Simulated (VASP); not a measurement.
# K2PdBr4 (P4/mmm) in VASP: notebook, part 2 of 3

VASP 6.6.1. Earlier steps stand in the parts before.

## Step 3: Electric field gradients, MS2

Input file INCAR:

```
SYSTEM = K2PdBr4
PREC = Accurate ; ENCUT = 520
EDIFF = 0.001 ; ISMEAR = -1
SIGMA = 0.02 ; LREAL = .False.
LASPH = .True. ; NELM = 60
ALGO = Normal ; ISIF = 2
LWAVE = .False. ; LCHARG = .False.
METAGGA = MS2 ; LMIXTAU = .True.
LEFG = .True.
```

Input file KPOINTS:

```
regular mesh
0
Gamma
  4 4 6
  0 0 0
```

Input file POSCAR:

```
K2PdBr4
1.0
    7.4090000000      0.0000000000      0.0000000000
    0.0000000000      7.4090000000      0.0000000000
    0.0000000000      0.0000000000      4.3090000000
Pd Br K
1 4 2
Direct
    0.0000000000      0.0000000000      0.0000000000
    0.2332300000      0.7667700000      0.0000000000
    0.7667700000      0.7667700000      0.0000000000
    0.7667700000      0.2332300000      0.0000000000
    0.2332300000      0.2332300000      0.0000000000
    0.0000000000      0.5000000000      0.5000000000
    0.5000000000      0.0000000000      0.5000000000
```

Potentials or basis: VASP PAW PBE potentials, release 64 (Pd, Br, K_sv).

On the command line:

```bash
> cat potpaw_PBE.64/Pd/POTCAR potpaw_PBE.64/Br/POTCAR potpaw_PBE.64/K_sv/POTCAR > POTCAR
> mpirun -np 1 vasp_std > vasp.out
```

OUTCAR:

```text
SYSTEM = K2PdBr4
   PREC = Accurate
   ENCUT = 520
   EDIFF = 0.001
   ISMEAR = -1
   LREAL = .False.
   LASPH = .True.
   NELM = 60
   ISIF = 2
   METAGGA = MS2

 ion  position               nearest neighbor table
   1  0.000  0.000  0.000-   2 2.44   3 2.44   4 2.44   5 2.44
   2  0.233  0.767  0.000-   1 2.44
   3  0.767  0.767  0.000-   1 2.44
   4  0.767  0.233  0.000-   1 2.44
   5  0.233  0.233  0.000-   1 2.44
   6  0.000  0.500  0.500-
   7  0.500  0.000  0.500-

  LATTYP: Found a simple tetragonal cell.
 ALAT       =     7.4090000000
 C/A-ratio  =     0.5815899582

  Lattice vectors:
[... 1104 lines left out ...]
   4      77.251    77.251  -154.501  -268.483     0.000    -0.000
   5      77.251    77.251  -154.501   268.483    -0.000    -0.000
   6       4.724    -0.569    -4.155    -0.000    -0.000     0.000
   7      -0.569     4.724    -4.155    -0.000     0.000    -0.000
---------------------------------------------------------------------

 Electric field gradients after diagonalization (V/A^2)
 (convention: |V_zz| > |V_xx| > |V_yy|)
----------------------------------------------------------------------
 ion       V_xx      V_yy      V_zz     asymmetry (V_yy - V_xx)/ V_zz
----------------------------------------------------------------------
   1      62.754    62.754  -125.508       0.000
   2    -191.232  -154.501   345.734       0.106
   3    -191.232  -154.501   345.734       0.106
   4    -191.232  -154.501   345.734       0.106
   5    -191.232  -154.501   345.734       0.106
   6      -4.155    -0.569     4.724       0.759
   7      -4.155    -0.569     4.724       0.759
----------------------------------------------------------------------

           NMR quadrupolar parameters

 Cq : quadrupolar parameter    Cq=e*Q*V_zz/h
 eta: asymmetry parameters     (V_yy - V_xx)/ V_zz
 Q  : nuclear electric quadrupole moment in mb (millibarn)
----------------------------------------------------------------------
 ion       Cq(MHz)       eta       Q (mb)
----------------------------------------------------------------------
   1      -0.303       0.000       1.000
   2       0.836       0.106       1.000
   3       0.836       0.106       1.000
   4       0.836       0.106       1.000
   5       0.836       0.106       1.000
   6       0.011       0.759       1.000
   7       0.011       0.759       1.000
----------------------------------------------------------------------
```

stdout:

```text
POSCAR found type information on POSCAR PdBrK
 POSCAR found :  3 types and       7 ions
 scaLAPACK will be used
 -----------------------------------------------------------------------------
|                                                                             |
|                                                                             |
|     You enforced a specific xc type in the INCAR file but a different       |
|     I HOPE YOU KNOW WHAT YOU ARE DOING!                                     |
|                                                                             |
 -----------------------------------------------------------------------------

 LDA part: xc-table for (None), standard interpolation
 POSCAR, INCAR and KPOINTS ok, starting setup
 FFT: planning ... GRIDC
 FFT: planning ... GRID_SOFT
 FFT: planning ... GRID
 WAVECAR not read
 entering main loop
ion   1

ion   2

ion   3

ion   4

ion   5

ion   6

ion   7
```

Run time: 12 min. Hardware: 1 thread of AMD EPYC 7R43 (Zen 3), shared host; peak memory 0.41 GiB.

The run converged, but some of its settings lie outside the range that counts as converged (typed here: EDIFF = 0.001), so its numbers aren't taken as properties of the crystal.

Results:

```yaml
Free_energy: -34.6300 eV
Pressure: 0.3 GPa
Largest_force: 0.057 eV/Å
Band_gap_on_the_k_mesh: 1.69 eV, indirect (least direct gap 1.81 eV)
```

Caveat: the PAW data sets were made with another functional, which shifts forces and pressure a little.

## Step 4: Optical spectrum, RPBE+D3

Input file INCAR:

```
ALGO = Normal
CSHIFT = 0.1
EDIFF = 1E-6
ENCUT = 520
GGA = RP
ISIF = 2
ISMEAR = 0
IVDW = 11
LASPH = True
LCHARG = False
LOPTICS = True
LREAL = False
LWAVE = False
NBANDS = 60
NEDOS = 1000
NELM = 100
PREC = Accurate
SIGMA = 0.1
```

Input file KPOINTS:

```
k-points
0
Gamma
  4 4 6
```

POSCAR is that of step 3.

Potentials or basis: VASP PAW PBE potentials, release 64 (Pd, Br, K_sv).

On the command line:

```bash
> cat potpaw_PBE.64/Pd/POTCAR potpaw_PBE.64/Br/POTCAR potpaw_PBE.64/K_sv/POTCAR > POTCAR
> mpirun -np 1 vasp_std > vasp.out
```

OUTCAR:

```text
EDIFF = 1E-6
   ENCUT = 520
   GGA = RP
   ISIF = 2
   ISMEAR = 0
   IVDW = 11
   LASPH = True
   LREAL = False
   NELM = 100
   PREC = Accurate
 IVDW          = 11

 ion  position               nearest neighbor table
   1  0.000  0.000  0.000-   2 2.44   3 2.44   4 2.44   5 2.44
   2  0.233  0.767  0.000-   1 2.44
   3  0.767  0.767  0.000-   1 2.44
   4  0.767  0.233  0.000-   1 2.44
   5  0.233  0.233  0.000-   1 2.44
   6  0.000  0.500  0.500-
   7  0.500  0.000  0.500-

  LATTYP: Found a simple tetragonal cell.
[... 1284 lines left out ...]
     0.00000     0.00000     0.00000     0.00000     0.00000     0.00000     0.00000
     0.51990     0.01725     0.01725     0.00273    -0.00000    -0.00000    -0.00000
     1.03980     0.04115     0.04115     0.00574    -0.00000    -0.00000    -0.00000
     1.55969     0.09305     0.09305     0.01127    -0.00000    -0.00000    -0.00000
     2.07959     0.34048     0.34048     0.01459    -0.00000     0.00000     0.00000
     2.59949     2.21829     2.21829     0.02059    -0.00000     0.00000    -0.00000
[... 92 lines left out ...]
    50.95001     0.00038     0.00038     0.00036    -0.00000    -0.00000     0.00000
    51.46990     0.00037     0.00037     0.00035    -0.00000    -0.00000     0.00000

  frequency dependent      REAL DIELECTRIC FUNCTION (independent particle, no local field effects) density-density
     E(ev)        X           Y           Z          XY          YZ          ZX
  --------------------------------------------------------------------------------------------------------------
     0.00000     4.11724     4.11724     2.70688    -0.00000    -0.00000     0.00000
     0.51990     4.16074     4.16074     2.71392    -0.00000    -0.00000     0.00000
     1.03980     4.30670     4.30670     2.73568    -0.00000    -0.00000     0.00000
     1.55969     4.62608     4.62608     2.77375    -0.00000    -0.00000     0.00000
     2.07959     5.28804     5.28804     2.82846    -0.00000    -0.00000     0.00000
     2.59949     6.15486     6.15486     2.91109    -0.00000    -0.00000     0.00000
[... 92 lines left out ...]
    50.95001     0.91129     0.91129     0.91670    -0.00000     0.00000    -0.00000
    51.46990     0.91325     0.91325     0.91854    -0.00000     0.00000    -0.00000

  frequency dependent IMAGINARY DIELECTRIC FUNCTION (independent particle, no local field effects) current-current
     E(ev)      X         Y         Z        XY        YZ        ZX
  --------------------------------------------------------------------------------------------------------------
     0.00000    12.00479    12.00479     6.56836     0.00000     0.00000    -0.00000
     0.51990     1.23426     1.23426     0.66222     0.00000     0.00000    -0.00000
     1.03980     0.67800     0.67800     0.33969     0.00000     0.00000    -0.00000
     1.55969     0.55944     0.55944     0.23882     0.00000     0.00000    -0.00000
     2.07959     0.75693     0.75693     0.19049     0.00000     0.00000    -0.00000
     2.59949     2.62926     2.62926     0.16769     0.00000     0.00000     0.00000
[... 92 lines left out ...]
    50.95001     0.00003     0.00003     0.00004    -0.00000    -0.00000     0.00000
    51.46990     0.00003     0.00003     0.00003    -0.00000    -0.00000     0.00000

  frequency dependent      REAL DIELECTRIC FUNCTION (independent particle, no local field effects) current-current
     E(ev)        X           Y           Z          XY          YZ          ZX
  --------------------------------------------------------------------------------------------------------------
     0.00000     4.11388     4.11388     2.70633    -0.00000     0.00000    -0.00000
     0.51990     4.15678     4.15678     2.71329    -0.00000     0.00000    -0.00000
     1.03980     4.30204     4.30204     2.73503    -0.00000     0.00000    -0.00000
     1.55969     4.61911     4.61911     2.77272    -0.00000     0.00000    -0.00000
     2.07959     5.26365     5.26365     2.82759    -0.00000     0.00000    -0.00000
     2.59949     5.97548     5.97548     2.91013    -0.00000     0.00000     0.00000
[... 92 lines left out ...]
    50.95001     0.91130     0.91130     0.91670     0.00000     0.00000     0.00000
    51.46990     0.91325     0.91325     0.91855     0.00000     0.00000     0.00000
```

OSZICAR:

```text
N       E                     dE             d eps       ncg     rms          rms(c)
DAV:   1     0.398784636438E+03    0.39878E+03   -0.22869E+04  2880   0.801E+02
DAV:   2     0.105634068911E+02   -0.38822E+03   -0.36679E+03  3380   0.221E+02
DAV:   3    -0.203331921342E+02   -0.30897E+02   -0.30620E+02  4160   0.563E+01
DAV:   4    -0.210524433610E+02   -0.71925E+00   -0.71566E+00  4304   0.780E+00
DAV:   5    -0.210910757941E+02   -0.38632E-01   -0.38629E-01  3936   0.105E+00    0.102E+01
DAV:   6    -0.205220030618E+02    0.56907E+00   -0.13137E+00  3248   0.572E+00    0.644E+00
DAV:   7    -0.204103263236E+02    0.11168E+00   -0.49523E-01  3244   0.379E+00    0.349E+00
DAV:   8    -0.204078499848E+02    0.24763E-02   -0.11273E-01  3648   0.125E+00    0.731E-01
DAV:   9    -0.204175841777E+02   -0.97342E-02   -0.18128E-02  3300   0.507E-01    0.276E-01
DAV:  10    -0.204210855354E+02   -0.35014E-02   -0.32198E-03  3228   0.238E-01    0.109E-01
DAV:  11    -0.204215585102E+02   -0.47297E-03   -0.73570E-04  3076   0.981E-02    0.340E-02
DAV:  12    -0.204214291213E+02    0.12939E-03   -0.27321E-04  3080   0.571E-02    0.138E-02
DAV:  13    -0.204213969032E+02    0.32218E-04   -0.29608E-05  3220   0.191E-02    0.493E-03
DAV:  14    -0.204213870582E+02    0.98450E-05   -0.18825E-05  3220   0.131E-02    0.202E-03
DAV:  15    -0.204213871696E+02   -0.11137E-06   -0.38848E-07  2984   0.274E-03
   1 F= -.22945087E+02 E0= -.22945087E+02  d E =-.110848E-10
 imaginary and real dielectric function
```

Wall time 5.8 min (1 thread of AMD EPYC 7R43 (Zen 3), shared host); peak memory 0.76 GiB.

What came out:

| Item | Value |
| --- | --- |
| Free energy | -22.9451 eV |
| Pressure | 2.0 GPa |
| Largest force | 0.464 eV/Å |
| Band gap on the k mesh | 1.24 eV, indirect (least direct gap 1.27 eV) |
| Dispersion energy per atom | -0.361 eV |

Forces on the atoms (eV/Å):
```
Pd   0.000  0.000  0.000
Br   0.328 -0.328  0.000
Br  -0.328 -0.328  0.000
Br  -0.328  0.328  0.000
Br   0.328  0.328  0.000
K    0.000  0.000  0.000
K    0.000  0.000  0.000
```

Levels at points of the mesh, in eV from the valence-band top:
```
           k point  band 24  band 25  band 26  band 27  band 28  band 29  band 30  band 31  band 32  band 33
(0.00, 0.00, 0.00)    -0.88    -0.75    -0.49    -0.07    -0.07     2.13     3.98     5.24     6.72     6.73
(0.50, 0.00, 0.00)    -0.84    -0.73    -0.62    -0.10     0.00     1.79     5.13     5.25     6.33     6.71
(0.50, 0.50, 0.00)    -1.14    -0.69    -0.30    -0.03    -0.03     1.24     5.93     5.93     5.93     6.35
(0.00, 0.00, 0.50)    -0.71    -0.37    -0.33    -0.33    -0.16     2.18     4.41     5.94     6.26     6.97
(0.50, 0.00, 0.50)    -0.84    -0.55    -0.44    -0.31    -0.11     1.86     4.94     6.31     6.97     7.07
(0.50, 0.50, 0.50)    -1.26    -0.40    -0.40    -0.36    -0.09     1.39     5.30     6.83     7.19     7.19
```

Dielectric function (mean over the directions given):
| energy (eV) | real part | imaginary part |
| --- | --- | --- |
| 0.26 | 3.65 | 0.01 |
| 0.73 | 3.71 | 0.02 |
| 1.25 | 3.85 | 0.04 |
| 1.77 | 4.16 | 0.11 |
| 2.24 | 4.72 | 0.35 |
| 2.76 | 4.96 | 2.03 |
| 3.28 | 3.19 | 1.75 |
| 3.80 | 3.56 | 2.49 |
| 4.26 | 2.52 | 2.95 |
| 4.78 | 2.26 | 1.58 |
| 5.30 | 2.80 | 1.54 |
| 5.77 | 2.42 | 1.32 |
| 6.29 | 3.10 | 1.45 |
| 6.81 | 3.36 | 1.69 |
| 7.33 | 3.35 | 2.39 |
| 7.80 | 3.43 | 2.69 |
| 8.32 | 2.88 | 3.75 |
| 8.84 | 1.93 | 3.91 |
| 9.31 | 0.90 | 3.93 |
| 9.83 | 0.01 | 3.32 |
| 10.35 | -0.20 | 2.37 |
| 10.87 | 0.17 | 1.94 |
| 11.33 | 0.17 | 2.05 |
| 11.85 | 0.13 | 1.78 |
| 12.37 | 0.09 | 1.74 |
| 12.84 | -0.06 | 1.48 |
| 13.36 | -0.16 | 1.32 |
| 13.88 | -0.16 | 1.21 |
| 14.40 | -0.03 | 1.03 |
| 14.87 | -0.18 | 0.84 |
| 15.39 | -0.13 | 0.69 |
| 15.91 | -0.02 | 0.38 |
| 16.38 | 0.15 | 0.29 |
| 16.90 | 0.34 | 0.18 |
| 17.42 | 0.49 | 0.17 |
| 17.94 | 0.65 | 0.16 |
| 18.40 | 0.82 | 0.19 |
| 18.92 | 1.02 | 0.41 |
| 19.44 | 1.03 | 0.60 |
| 19.96 | 1.03 | 0.95 |

Caveat: spectra need much finer meshes, so this one isn't converged; independent-particle spectra lack excitons; the PAW data sets were made with another functional, which shifts forces and pressure a little.

(Continued in part 3 of 3.)
